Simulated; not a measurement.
TaSe2:

```
CELL_PARAMETERS angstrom
3.50985 0.00000 0.00000
-1.75492 3.03962 0.00000
0.00000 0.00000 6.59960
ATOMIC_POSITIONS crystal
Ta 0.00000 0.00000 0.00000
Se 0.33333 0.66667 0.24661
Se 0.66667 0.33333 0.75339
```

The cell is a database's computed one.

| Property | Result |
| --- | --- |
| Program | unnamed code |
| Task | relaxation of cell and atoms |
| Functional | PBEsol |
| Potentials or basis | all-electron LAPW, scalar-relativistic |
| Basis error allowed | 0.002 eV/atom |
| k mesh | 9 × 9 × 4 |
| Occupations | fermi-dirac, width 0.05 eV |
| Spin | no spin polarisation |

At the start: volume 23.47 Å³/atom.

Where does the relaxation end?

Over 6 steps the energy falls by 18.6 meV/atom and the volume is 21.29 Å³/atom (-9.3 %); space group P-3m1 (No. 164, to 0.05 Å).

Step by step:
| step | energy change (eV) | largest force (eV/Å) | volume (Å³) |
| --- | --- | --- | --- |
| 1 | 0.0000 | 0.0256 | 70.41 |
| 2 | -0.0110 | 0.2265 | 62.67 |
| 3 | -0.0514 | 0.0109 | 65.77 |
| 4 | -0.0553 | 0.0042 | 64.50 |
| 5 | -0.0559 | 0.0043 | 63.88 |
| 6 | -0.0559 | 0.0044 | 63.88 |

Final structure:
```
Ta Se
1.0
     3.42077    0.00000    0.00000
    -1.71038    2.96247    0.00000
     0.00000    0.00000    6.30315
Ta Se
1 2
Direct
  0.00000 0.00000 0.00000
  0.33333 0.66667 0.26448
  0.66667 0.33333 0.73552
```

Caveat: this functional lacks dispersion, which binds the layers, so the pressure and a relaxed spacing across them are unreliable.

Timing: the PBEsol cell relaxation behind this (3 atoms in its input) took 2.7 min of wall time on 2 threads of Intel Xeon at 2.5 GHz (Skylake/Cascade Lake), with a peak memory of 0.57 GiB. The command was `dft run input.yaml --threads 2 --pin off --max-ram 8192MiB --backend cpu --events-out ev --progress --plain --runs-dir out`. The host was shared, and the program was a development build.
